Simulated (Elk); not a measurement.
LaSb: Kohn–Sham core eigenvalues

```xyz
2
Lattice="4.1705 0.0000 0.0000 0.0000 4.1705 0.0000 0.0000 0.0000 3.5037" Properties=species:S:1:pos:R:3 pbc="T T T"
La    0.0000    0.0000    0.0000
Sb    2.0852    2.0852    1.7519
```

Atoms are numbered in the order listed.

Structure from Materials Project entry mp-10177 (possibly hypothetical), not relaxed further.

All numbers below come from DFT, PBE, all-electron APW+lo, Dirac cores, scalar-relativistic bands (Elk 11.2.3 with local patches).

Sampling and basis: a Γ-centred 7×7×8 k mesh, Fermi–Dirac smearing of 0.0816 eV, R·Kmax = 8 on the mean sphere radius, lmax = 10, no spin polarisation; local orbitals for empty d or f shells were added to the species files; no run of a second program bears this one out, and levels, gaps and moments can depend on Elk's basis and start.

Levels are Kohn–Sham eigenvalues in eV below the Fermi level. Cores are solved by the Dirac equation on point nuclei, without Breit or QED terms; the bands are scalar-relativistic. These are initial-state values: measured binding energies are usually larger (except deep s levels of the heaviest atoms), while splittings and shifts carry over better.

Sb2 (sphere radius 2.60 bohr, 49.08 e inside): 1s 30280.2, 2s 4602.1, 2p1/2 4305.0, 2p3/2 4053.2, 3s 898.25, 3p1/2 776.83, 3p3/2 730.37, 3d3/2 516.06, 3d5/2 506.41, 4s 143.67, 4p1/2 102.63, 4p3/2 94.04

(1) List the core levels of La1.

(2) What are the spin–orbit splittings of the core shells of La1?

## Answers

(1) 1s 38713.7, 2s 6154.9, 2p1/2 5804.1, 2p3/2 5391.0, 3s 1311.33, 3p1/2 1163.49, 3p3/2 1082.97, 3d3/2 824.16, 3d5/2 806.93, 4s 259.67, 4p1/2 205.29, 4p3/2 188.18, 4d3/2 99.07, 4d5/2 96.10.

(2) 2p 413.1 eV, 3p 80.5 eV, 3d 17.2 eV, 4p 17.1 eV, 4d 3.0 eV.

The Elk run behind this (2 atoms in its input) took 67 s on one thread of Arm Neoverse V2. The command was `OMP_NUM_THREADS=1 elk`. The host was shared, so the time is rough.
